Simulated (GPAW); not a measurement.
The system is SiO2.

```
CELL_PARAMETERS angstrom
3.97557 2.29530 2.61654
-3.97557 2.29530 2.61654
0.00000 -4.59060 2.61654
ATOMIC_POSITIONS crystal
Si 0.28433 0.50000 0.71567
Si 0.50000 0.71567 0.28433
Si 0.71567 0.28433 0.50000
O 0.33352 0.66648 0.00000
O 0.66648 0.00000 0.33352
O 0.00000 0.33352 0.66648
O 0.69051 0.50000 0.30949
O 0.50000 0.30949 0.69051
O 0.30949 0.69051 0.50000
```

The cell comes from a database or a generator and needn't be the stable form of this composition.

| Property | Result |
| --- | --- |
| Program | GPAW 26.7.0 |
| Task | relaxation of cell and atoms |
| Functional | PBE |
| Dispersion | D3 |
| Potentials or basis | GPAW PAW data sets (gpaw-data 1.2.1) |
| Cutoff | 800 eV |
| Basis | pw |
| k mesh | 3 × 3 × 3 |
| Occupations | fermi-dirac, width 0.05 eV |
| Spin | no spin polarisation |

At the start: pressure 6.0 GPa; volume 15.92 Å³/atom.

Question: Where does the relaxation end?

Answer: Over 12 steps the energy falls by 13.1 meV/atom and the volume is 16.31 Å³/atom (+2.4 %); space group R32 (No. 155, to 0.05 Å).

The path:
| step | energy change (eV) | largest force (eV/Å) | pressure (GPa) | volume (Å³) |
| --- | --- | --- | --- | --- |
| 1 | 0.0000 | 0.7470 | 6.05 | 143.26 |
| 2 | -0.0465 | 0.5092 | 4.77 | 143.67 |
| 3 | -0.1016 | 0.1353 | 1.40 | 144.86 |
| 4 | -0.1045 | 0.1539 | 1.11 | 145.05 |
| 5 | -0.1127 | 0.1002 | 0.23 | 145.80 |
| 6 | -0.1140 | 0.0554 | 0.20 | 145.96 |
| 7 | -0.1145 | 0.0545 | 0.28 | 146.02 |
| 8 | -0.1150 | 0.0484 | 0.32 | 146.10 |
| 9 | -0.1160 | 0.0751 | 0.33 | 146.32 |
| 10 | -0.1170 | 0.0627 | 0.21 | 146.59 |
| 11 | -0.1174 | 0.0237 | 0.06 | 146.75 |
| 12 | -0.1175 | 0.0033 | 0.00 | 146.77 |

Final structure:
```xyz
9
Lattice="3.9993 2.3090 2.6490 -3.9993 2.3090 2.6490 0.0000 -4.6179 2.6490" Properties=species:S:1:pos:R:3 pbc="T T T"
Si   -0.8642   -1.4969    3.9735
Si   -0.8642    1.4969    3.9735
Si    1.7285    0.0000    3.9735
O    -1.3609    2.3090    2.6490
O     2.6801    0.0241    2.6490
O    -1.3192   -2.3330    2.6490
O     0.7739    1.3405    3.9735
O     0.7739   -1.3405    3.9735
O    -1.5478    0.0000    3.9735
```

Caveat: the k mesh is coarse; the real-space grid changes only in steps as the cell moves.

Run time: a run of the PBE+D3 cell relaxation behind this (9 atoms in its input) took 8.3 min (wall time) on one thread of Arm Neoverse V1. The host was shared, so the time is rough.
